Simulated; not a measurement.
A film clamped to a substrate in GaAs

The calculation used DFT PBEsol, scalar-relativistic, plane waves, PAW. Settings: plane waves to 420 eV, k-mesh 12×12×6 (Γ-centred), Gaussian smearing 0.05 eV. No spin polarisation. Energies are free energies at this smearing, counted from the undisturbed cell; pressure is positive in compression.

Zero of the scan (relaxed at this level; this wurtzite form isn't the usual structure):

```xyz
4
Lattice="3.9891 0.0000 0.0000 -1.9945 3.4546 0.0000 0.0000 0.0000 6.5763" Properties=species:S:1:pos:R:3 pbc="T T T"
Ga    0.0000    2.3031    6.5763
Ga    1.9945    1.1515    3.2881
As    0.0000    2.3031    2.4596
As    1.9945    1.1515    5.7478
```

The cell (4 atoms, V0 = 90.63 Å³) is strained by p along both x and y and by q along z, fractional coordinates fixed. τp = (1/V0) ∂E/∂p = (σxx + σyy)(1 + p)(1 + q) and τq = (1/V0) ∂E/∂q = σzz(1 + p)², with tension positive.

| p | q | ΔE (meV/atom) | τp (GPa) | τq (GPa) |
| --- | --- | --- | --- | --- |
| 0.000 | 0.000 | 0.00 | 0.09 | 0.05 |
| -0.030 | 0.000 | 26.44 | -13.19 | -1.06 |
| 0.030 | 0.000 | 22.33 | 9.91 | 0.85 |
| 0.000 | -0.030 | 12.23 | -0.90 | -6.12 |
| 0.000 | 0.030 | 10.31 | 1.00 | 4.57 |

**Question.** Get the second derivatives of the energy density.

**Answer.** Central differences give A = ∂τp/∂p = 385 GPa (C11 + C22 + 2 C12), C = ∂τq/∂q = 178 GPa (C33) and the cross term B = ∂τq/∂p = 32 GPa (C13 + C23); ∂τp/∂q = 32 GPa must equal B, and any difference shows higher-order terms. Steps this large leave an error of some per cent of A or C in all of these, which can swamp a small B. The ions are clamped.

**Question.** A film of this crystal grows with z along the normal on a substrate that imposes p. How does its thickness respond, and what does the misfit cost?

**Answer.** Count p and q from the stress-free cell. A free surface needs τq = 0, so q = −(B/C) p = -0.18 p. The energy density left is (A − B²/C) p²/2 = M p², with the biaxial modulus M = 190 GPa; a misfit of 1 % costs 2.68 meV/atom, against 2.72 meV/atom if the thickness were held.

At p = 0.030 the energies along q are 30.9 (q = -0.030), 22.3 (q = 0.000), 35.9 (q = 0.030) meV/atom.

**Question.** Does the linear rule hold at this misfit?

**Answer.** A parabola through the lowest point and its neighbours has its minimum at q = -0.003, 22.2 meV/atom. With the stress left in the starting cell, τp0 and τq0, linear elasticity gives q = −(τq0 + Bp)/C = -0.006 and E = V0(τp0 p + τq0 q + Ap²/2 + Bpq + Cq²/2)/N = 24.5 meV/atom. The two agree within a tenth in energy.

Forces appear on the atoms along this scan, and letting them relax would lower the energy and soften the response. The gap closes along the scan, which can put kinks into the curve.

Cost: 10 runs of about 3.1 core-minutes in all, on Intel Xeon Processor @ 2.70GHz (shared hosts).

The film is stiff in both directions but couples them weakly: freeing the thickness lowers the cost of a 1 % misfit only from 2.72 to 2.68 meV/atom. The reason lies in the tetrahedral network. With fractional coordinates fixed, in-plane strain leaves the bonds along z unchanged and loads the three inclined bonds, which lie close to the plane and so pull only weakly along the normal.

The thickness ratio of -0.18 is well below the Poisson response expected of GaAs, most likely because the sublattices cannot shift against each other. Such a shift would pass part of the in-plane load to the axial bonds and strengthen the contraction, even as the lattice softens overall.

Along either single strain, compression costs more than equal extension, as expected from steep short-range repulsion. At p = 0.030 the order along q reverses, because in-plane tension favours a thinner film. The elastic cost alone sets no critical thickness, which also depends on the energy of misfit dislocations.
